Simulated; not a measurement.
# MoSeS (P3m1) under strain

MoSeS (P3m1) from a database structure, relaxed with r2SCAN+rVV10 in a plane-wave code. The symmetry is P3m1 (No. 156, trigonal); a = 3.236 Å, c = 12.767 Å in the conventional setting, 19.30 Å³ an atom. Mo is surrounded by 6 S at 2.42 Å; Mo is surrounded by 6 Se at 2.51 Å; Se is surrounded by 3 Mo at 2.51 Å; S is surrounded by 3 Mo at 2.42 Å.

The axes x, y and z are those of this cell:
```
CELL_PARAMETERS angstrom
3.23647 0.00000 0.00000
-1.61824 2.80287 0.00000
0.00000 0.00000 12.76740
ATOMIC_POSITIONS crystal
Mo 0.33333 0.66667 0.05068
Mo 0.66667 0.33333 0.55119
Se 0.33333 0.66667 0.68287
Se 0.33333 0.66667 0.41951
S 0.66667 0.33333 0.93034
S 0.66667 0.33333 0.17101
```

Unstrained: PBE gives an indirect gap of 0.599 eV, from Γ to K; the least direct gap is 0.752 eV at K. The r2SCAN gap is indirect, 0.654 eV (Γ to K), below the direct gap of 0.835 eV at K. With HSE06 the valence top lies at Γ and the conduction bottom at K, 0.991 eV higher; the smallest vertical gap, at K, is 1.110 eV. Meshes: PBE 12×12×2, r2SCAN 12×12×2, HSE06 6×6×2. Strains are changes of length per length. After each strain the atoms were relaxed again with r2SCAN+rVV10 within the symmetry that the strain leaves, so tilts or polar shifts that break it weren't tested; points keep the names that they have in the unstrained zone. No spin polarisation and no zero-point or thermal motion.

Changes of the least gap in eV (an overlap counts as a negative gap):

| strain | volume change (%) | space group | PBE | r2SCAN | HSE06 |
| --- | --- | --- | --- | --- | --- |
| uniaxial +2.3 % along y | +2.3 | Cm | -0.202 | -0.208 | -0.225 |
| isotropic -0.58 % on every length | -1.7 | P3m1 | +0.085 | +0.088 | +0.094 |
| uniaxial +4.0 % along z | +4.0 | P3m1 | +0.137 | +0.146 | +0.112 |

Uniaxial +2.3 % along y, other directions held. HSE06: the gap goes from 0.991 to 0.766 eV (-0.225 eV); the edges go from Γ → K to Γ → (0.326, 0.336, -0.023). Stress change with PBE, compression positive: xx -1.12, yy -4.26, zz -0.39 GPa.

Isotropic -0.58 % on every length. HSE06: the gap goes from 0.991 to 1.085 eV (+0.094 eV). Stress change with PBE, compression positive: xx +1.57, yy +1.57, zz +0.50 GPa. For HSE06, dE_g/d ln V = -5.4 eV over this step.

Uniaxial +4.0 % along z, other directions held. HSE06: the gap goes from 0.991 to 1.103 eV (+0.112 eV); it turns from indirect (Γ → K) to direct (K). Stress change with PBE, compression positive: xx -0.37, yy -0.37, zz -1.31 GPa.

Spin-orbit coupling is left out.

Where an edge lies off the special points, it is a point of the mesh or the k point where a search put PBE's edge or least direct gap, reused for the other functionals, whose own edges may lie a little apart.

Coordinates of k points refer to the reciprocal vectors of the primitive cell of the runs.

The meshes of the hybrids are coarse, so their gaps aren't converged to the digits shown.

Wall times with 6 atoms in the input: PBE single point (4 runs), 4.6 to 12 s each; r2SCAN single point (4 runs), 11 to 26 s each; HSE06 single point (4 runs), 76 s to 2.2 min each. They ran on 4 threads of Arm Neoverse V2. Launch command: `dft run input.yaml --threads 4 --pin off --max-ram 4608MiB --backend cpu --events-out ev --progress --plain --runs-dir out`. This isn't a like-for-like benchmark. The hosts were shared, so the times are rough. The program was a development build.
